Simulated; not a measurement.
CaS (Oldhamite) under changes of volume

One of the cells (22.979 Å³/atom); the others are scaled copies at fixed shape and fractional positions:

```
Ca S
1.0
     0.00000    2.84300    2.84300
     2.84300    0.00000    2.84300
     2.84300    2.84300    0.00000
Ca S
1 1
Direct
  0.00000 0.00000 0.00000
  0.50000 0.50000 0.50000
```

```yaml
Program: an electronic-structure code
Functional: PBE0
Potentials_or_basis: built-in PAW
Cutoff: "420 eV (not typed: the program's choice for these potentials)"
k_mesh: 6 × 6 × 6
Occupations: fermi-dirac, width 0.05 eV
Spin: no spin polarisation
```

```csv
volume (Å³/atom),energy over the lowest point (meV/atom),pressure (GPa),gap on the mesh (eV)
21.600,20.71,4.7,3.93
22.060,9.59,3.1,3.99
22.519,2.83,1.6,4.05
22.979,0.00,0.3,4.10
23.439,0.71,-0.8,4.15
23.898,4.63,-1.9,4.19
24.358,?,?,?
```

Task: What does the run at 24.358 Å³/atom give?

Result: Energy over the lowest point 11.44 meV/atom; pressure -2.8 GPa; gap on the mesh 4.23 eV.

Worked out: A Birch-Murnaghan fit of order 3 (a polynomial in V^(-2/3)) to the other rows has its minimum at 23.11 Å³/atom with B0 = V·E''(V) = 60 GPa and B' = 4.1. It gives 11.46 meV/atom at 24.358 Å³/atom, against the run's 11.44, and -dE/dV = -2.9 GPa, against -2.8. A straight line through the other rows of the gap, of slope 2.59 eV per unit of ln V, extrapolates to 4.25 eV, against the run's 4.23.

Energies are extrapolated to zero smearing.

Caveats: the PAW data sets come from PBE, with cores solved anew for the run's functional, which leaves a small shift of forces and pressure; the thresholds are loose for stress.

A mesh can miss the band edges.

Cost: 7 timed runs behind this (PBE0 single point; inputs of 2 atoms) took 14 to 21 s of wall time each (median 16 s), on one NVIDIA H100 GPU, with 2 threads of AMD EPYC 7R13 (Zen 3). The hosts were shared, and the program was a development build.
